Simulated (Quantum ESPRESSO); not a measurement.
**TiAu under changes of volume**

One of the cells (17.588 Å³/atom); the others are scaled copies at fixed shape and fractional positions:

```
Au Ti
1.0
     2.98648    0.00000    0.00000
    -1.49324    2.58636    0.00000
     0.00000    0.00000    4.55402
Au Ti
1 1
Direct
  0.33333 0.66667 0.50000
  0.00000 0.00000 0.00000
```

Measurements of this composition are mostly on another form, of space group No. 51.

| Quantity | Value |
| --- | --- |
| Program | Quantum ESPRESSO 7.5 |
| Functional | PBE |
| Potentials or basis | SSSP 1.3 efficiency PBE |
| Cutoff | 816 eV |
| Density cutoff | 5987 eV |
| k mesh | 10 × 10 × 6 |
| Occupations | fermi-dirac, width 0.05 eV |
| Spin | no spin polarisation |

| volume (Å³/atom) | energy over the lowest point (meV/atom) | pressure (GPa) |
| --- | --- | --- |
| 16.533 | ? | ? |
| 16.884 | 5.52 | 4.1 |
| 17.236 | 0.00 | 1.1 |
| 17.588 | 0.60 | -1.5 |
| 17.940 | 6.61 | -3.8 |
| 18.291 | 17.41 | -5.9 |
| 18.643 | 32.46 | -7.7 |

**Question.** What does the run at 16.533 Å³/atom give?

**Answer.** Energy over the lowest point 17.95 meV/atom; pressure 7.4 GPa.

Worked out: A Birch-Murnaghan fit of order 3 (a polynomial in V^(-2/3)) to the other rows has its minimum at 17.37 Å³/atom with B0 = V·E''(V) = 131 GPa and B' = 5.0 at fixed shape and positions, which overstates the stiffness. It gives 17.91 meV/atom at 16.533 Å³/atom, against the run's 17.95, and -dE/dV = 7.4 GPa, against 7.4.

Energies are extrapolated to zero smearing.

Time and hardware: 7 timed runs behind this (PBE single point; inputs of 2 atoms) took 65 s to 2 min of wall time each (median 74 s), on one thread of Arm Neoverse V1. Launch command: `OMP_NUM_THREADS=1 pw.x -in pw.in > pw.out`. The hosts were shared with other jobs.
